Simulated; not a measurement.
**AlGaP2: Sc on a Ga site**

Level of theory: DFT PBE, scalar-relativistic, plane waves, PAW. (420 eV cutoff, 3×3×3 k-mesh, Gaussian smearing of 0.01 eV, collinear spin in charge +1, -1 alone)

Host crystal, relaxed:

```xyz
4
Lattice="3.8961 0.0000 0.0000 0.0000 3.8961 0.0000 0.0000 0.0000 5.5020" Properties=species:S:1:pos:R:3 pbc="T T T"
Al    1.9480    1.9480    2.7510
Ga    0.0000    0.0000    0.0000
P     0.0000    1.9480    1.3819
P     1.9480    0.0000    4.1201
```

Supercell of 16 atoms, rows in host cell vectors: 1 1 -1; -1 1 1; 1 -1 1. Atoms relax at the host's cell, keeping the symmetry that the supercell leaves at the site. The cell is small, so energies carry finite-size errors of tenths of an eV. The host's Kohn–Sham gap is 1.63 eV.

Starting moments were lost in some runs.

Defect: Sc on a Ga site, charge +1.

Command:

```bash
dft run input.yaml --threads 4 --pin off --max-ram 8192MiB --backend cpu --events-out ev --progress --plain --runs-dir out
```

The input:

```yaml
crystal:
  lattice:
    - [3.8960751457, 3.8960751457, -5.5019999399]
    - [-3.8960751457, 3.8960751457, 5.5019999399]
    - [3.8960751457, -3.8960751457, 5.5019999399]
  atoms:
    - { symbol: Al, position: [0.5, 0.5001426749, 0.4998573251] }
    - { symbol: Al, position: [0.5, -0.0001426749, 0.0001426749] }
    - { symbol: Al, position: [-0.0002853498, -0.0001426749, 0.4998573251] }
    - { symbol: Al, position: [0.0002853498, 0.5001426749, 0.0001426749] }
    - { symbol: Sc, position: [0.0, 0.0, 0.0], spin: 0.2 }
    - { symbol: Ga, position: [0.0, 0.5, 0.5] }
    - { symbol: Ga, position: [0.5, 0.499287275, -0.000712725] }
    - { symbol: Ga, position: [0.5, 0.000712725, 0.500712725] }
    - { symbol: P, position: [0.7500952799, 0.3759009945, 0.6258057146] }
    - { symbol: P, position: [0.7398684748, 0.8703583667, 0.1304898919], spin: 0.2 }
    - { symbol: P, position: [0.2499047201, 0.8757104347, 0.6258057146] }
    - { symbol: P, position: [0.2601315252, 0.390621417, 0.1304898919], spin: 0.2 }
    - { symbol: P, position: [0.2499047201, 0.3741942854, 0.6240990055] }
    - { symbol: P, position: [0.2601315252, 0.8695101081, 0.1296416333], spin: 0.2 }
    - { symbol: P, position: [0.7398684748, 0.8695101081, 0.609378583], spin: 0.2 }
    - { symbol: P, position: [0.7500952799, 0.3741942854, 0.1242895653] }
  host:
    lattice:
      - [3.8960751457, 0.0, 0.0]
      - [0.0, 3.8960751457, 0.0]
      - [0.0, 0.0, 5.5019999399]
    atoms:
      - { symbol: Al, position: [0.5, 0.5, 0.5] }
      - { symbol: Ga, position: [0.0, 0.0, 0.0] }
      - { symbol: P, position: [0.0, 0.5, 0.2511565535] }
      - { symbol: P, position: [0.5, 0.0, 0.7488434465] }
total_charge: 1
basis:
  ecutwfc: 420
  xc_grid: 2
kpoints:
  mp_grid: { grid: [3, 3, 3], shift: [0.0, 0.0, 0.0] }
hamiltonian:
  xc: pbe
scf:
  occupations: { method: gaussian, width: 0.01 }
output:
  forces: true
  stress: false
  eigenvalues: true
  populations: true
  charged_corrections:
    defect_position: [0.0, 0.0, 0.0]
    epsilon: [[11.5754, 0.0, 0.0], [0.0, 11.5754, 0.0], [0.0, 0.0, 11.6347]]
  write_density: true
  write_potential: true
  elf: true
  volumetric_format: npy
magnetization:
  spin_polarized: true
relax:
  adjacent_minimum: "off"
  f_tol: 0.025
  max_steps: 45
```

From the output:

```
Warning: RAYON_NUM_THREADS=4 ignored (pool sized by the plan → 4); use --threads N
Crystal: 16 atoms, lattice volume = 334.068 Å³
Basis set: ecut = 420 eV, 6463 PW (Γ), exchange–correlation on 108×108×108 points (8 copies of the dense FFT grid, shifted against one another)
Bands: 67, of which v1, the nominal top of the filled ones, is band 51 counted from 1 (50 counted from 0)
Symmetry: 8 space group operations
Space group: I-4m2 (ITA 119), of the structure as read, at distance tolerance 6.9e-5 Å
k-points: 6 of 27 (time reversal used)
relax step   1: F+E_penalty+E_count = -21694.68771092 eV  Δ(F+E_penalty+E_count) = +0.000e0 eV  max|allowed force component| = 2.051e-1 eV/Å  Δτ_max = 0.0000 Å
relax step   2: F+E_penalty+E_count = -21694.69536204 eV  Δ(F+E_penalty+E_count) = -7.651e-3 eV  max|allowed force component| = 2.256e-2 eV/Å  Δτ_max = 0.0180 Å
relax step   3: F+E_penalty+E_count = -21694.69536204 eV  Δ(F+E_penalty+E_count) = -1.528e-10 eV  max|allowed force component| = 2.256e-2 eV/Å  Δτ_max = 0.0000 Å
SCF converged after 2 iterations
Free energy (F): -21694.695362 eV
E sigma→0 (E₀):  -21694.694714 eV
Fermi energy:    5.537149 eV
```

The relaxation gained 0.01 eV in 3 steps. Time: 42 s on 4 threads of Arm Neoverse V1, with other jobs on the host, peak memory 0.89 GiB.